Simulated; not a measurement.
**One structure, 3 elements: TiB, ZrB, HfB**

Plane-wave DFT with scalar-relativistic PAW potentials, cutoff 420 eV, Γ-centred meshes chosen by cell and gap, Gaussian smearing with energies taken to zero width. Every cell was relaxed (cell and atoms) in a run of its own, within the symmetry of its start. Functional: PBEsol.

All members share space group Fm-3m and the same sites; only the element on one set of sites changes (Ti, Zr, Hf). Members needn't be the stable form of their composition. Energies over the elements, where given, are against the elements' standard states in the same functional (H₂, N₂, O₂ and halogens uncorrected, Hg as a solid). The first member:

Space group Fm-3m (No. 225). a = 4.489 Å, b = 4.489 Å, c = 4.489 Å, α = 90.00°, β = 90.00°, γ = 90.00°
| atom | site | symmetry | x | y | z |
| --- | --- | --- | --- | --- | --- |
| Ti | 4a | m-3m | 0.0000 | 0.0000 | 0.0000 |
| B | 4b | m-3m | 0.5000 | 0.0000 | 0.0000 |

Problem. How do size, gap and binding change down the group?

Solution.
| compound | V (Å³/atom) | a (Å) | energy over elements (eV/atom) |
| --- | --- | --- | --- |
| TiB | 11.31 | 4.489 | -0.347 |
| ZrB | 14.37 | 4.862 | -0.401 |
| HfB | 13.72 | 4.788 | -0.436 |

Over the series the volume has no steady trend down the group (least for Ti); all are metallic on the mesh; binding against the elements strengthens. Hf is no larger than Zr here (13.72 against 14.37 Å³/atom), as one expects from the lanthanide contraction and relativistic shrinking of 6s.

Spin-orbit coupling is left out, which matters for the bands of heavy elements.

Time and hardware: 7 timed runs behind this (inputs of 2 to 12 atoms) needed 0.59 to 17 s of wall time each (median 5 s), on 1 to 8 threads of various AMD EPYC, Arm Neoverse and Intel Xeon processors (where recorded). Some hosts were shared with other jobs. The program was a development build.
